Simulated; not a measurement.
## ³⁹K nuclear quadrupole resonance in K2Pb3C3O9F2

Cell: a Materials Project structure (computed, not necessarily an observed phase), taken as it stands.

Space group P6_3/mmc (No. 194); a = 5.3761, c = 23.6209 Å, γ = 120.00°.

| site | Wyckoff | site symmetry | x | y | z |
| --- | --- | --- | --- | --- | --- |
| K | 4f | 3m. | 0.3333 | 0.6667 | 0.8468 |
| Pb5 | 2c | -6m2 | 0.6667 | 0.3333 | 0.7500 |
| Pb7 | 4f | 3m. | 0.6667 | 0.3333 | 0.9519 |
| C11 | 4e | 3m. | 0.0000 | 0.0000 | 0.9348 |
| C15 | 2b | -6m2 | 0.0000 | 0.0000 | 0.7500 |
| O17 | 12k | .m. | 0.7200 | 0.8600 | 0.9351 |
| O29 | 6h | mm2 | 0.7202 | 0.8601 | 0.7500 |
| F | 4f | 3m. | 0.6667 | 0.3333 | 0.8542 |

One atom of each set is listed.

Level of theory: DFT, r2SCAN, plane waves and PAW, scalar-relativistic, 500 eV cutoff, Γ-centred 5×5×1 k-points, Fermi–Dirac smearing 0.02 eV.

³⁹K: I = 3/2, Q = 60.30 mb (year-2017 value). Static lattice, zero field.

Question: At which frequencies do the ³⁹K NQR lines lie?

Answer: For I = 3/2 there is one line, ν = (|C_Q|/2)(1 + η²/3)^½.

| site | atoms | V_zz (10²¹ V/m²) | C_Q (MHz) | η | line frequencies (MHz) |
| --- | --- | --- | --- | --- | --- |
| K | 4 | -2.04 | -2.97 | 0.00 | 1.49 |

Question: And for ⁴¹K (I = 3/2, Q = 73.40 mb) on K?

Answer: C_Q scales with Q to -3.62 MHz, with lines at 1.81 MHz.

An axis of threefold or higher order runs through K, so V_zz lies along it and η is zero.

At this cell the principal stresses reach 5 GPa in size with r2SCAN, which can matter for small gradients. The largest force is 0.8 eV/Å, so the atoms aren't at the calculated equilibrium and relaxing them would move these values.

The run took 2.1 min of wall time (2.1 min of CPU time) and 2.3 GiB at its peak, on 1 thread of Arm Neoverse V1 (aarch64; 8 cores open to the job, memory cap 3.0 GiB, no GPU), a shared host with a load of 0.8 a core.
